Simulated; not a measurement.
Wanted: the native input for a run.

```yaml
Task: relaxation of cell and atoms
Functional: PBEsol
Dispersion: D4
Potentials_or_basis: built-in PAW
Cutoff: "420 eV (not typed: the program's choice for these potentials)"
k_mesh: 8 × 8 × 5
Occupations: fermi-dirac, width 0.05 eV
Spin: no spin polarisation
```

BaSi2:

```xyz
3
Lattice="4.0620 0.0000 0.0000 -2.0310 3.5178 0.0000 0.0000 0.0000 5.4091" Properties=species:S:1:pos:R:3 pbc="T T T"
Ba    0.0000    0.0000    0.0000
Si    0.0000    2.3452    2.3571
Si    2.0310    1.1726    3.0520
```

The cell is a database's computed one.

One way to write it, as run:

input.yaml

```yaml
crystal:
  lattice:
    - [4.0620253061, 0.0, 0.0]
    - [-2.0310126531, 3.5178171059, 0.0]
    - [0.0, 0.0, 5.40910811]
  atoms:
    - { symbol: Ba, position: [0.0, 0.0, 0.0] }
    - { symbol: Si, position: [0.3333333333, 0.6666666667, 0.43576415] }
    - { symbol: Si, position: [0.6666666667, 0.3333333333, 0.56423585] }
hamiltonian:
  xc: pbesol
  pseudopotentials: { kind: paw }
  dispersion: d4
kpoints:
  mp_grid: { grid: [8, 8, 5] }
scf:
  occupations: { method: fermi_dirac, width: 0.05 }
output:
  forces: true
  stress: true
  write_density: true
  write_potential: true
  elf: true
  volumetric_format: npy
relax:
  f_tol: 0.01
  max_steps: 40
  cell: { stress_tol: 0.05 }
```

Potentials or basis: built-in PAW.

Command:

```sh
$ dft run input.yaml --threads 2 --pin off --max-ram 5632MiB --backend cpu --events-out ev --progress --plain --runs-dir out
```

It gave:

The relaxed volume is 24.06 Å³/atom and the relaxed cell is a = 4.013 Å, b = 4.013 Å, c = 5.175 Å, α = 90.00°, β = 90.00°, γ = 120.00°. The space group after relaxing (to 0.05 Å) is P-3m1 (No. 164) and the energy gained by relaxing is 20.7 meV/atom. The ionic steps are 6. The pressure after relaxing is 0.0 GPa. The largest force after relaxing is 0.004 eV/Å and the band gap on the k mesh is none (metal or under the smearing width).

Caveat: the plane-wave basis is chosen anew once the cell has moved, so the energies of steps on either side of that aren't comparable; pairwise dispersion overbinds metals, which lowers pressure and volume; the PAW data sets come from PBE, with cores solved anew for the run's functional, which leaves a small shift of forces and pressure.

Wall time 5.5 s on 2 threads of Intel(R) Xeon(R) Platinum 8488C (Sapphire Rapids) (shared host), peak memory 0.45 GiB.
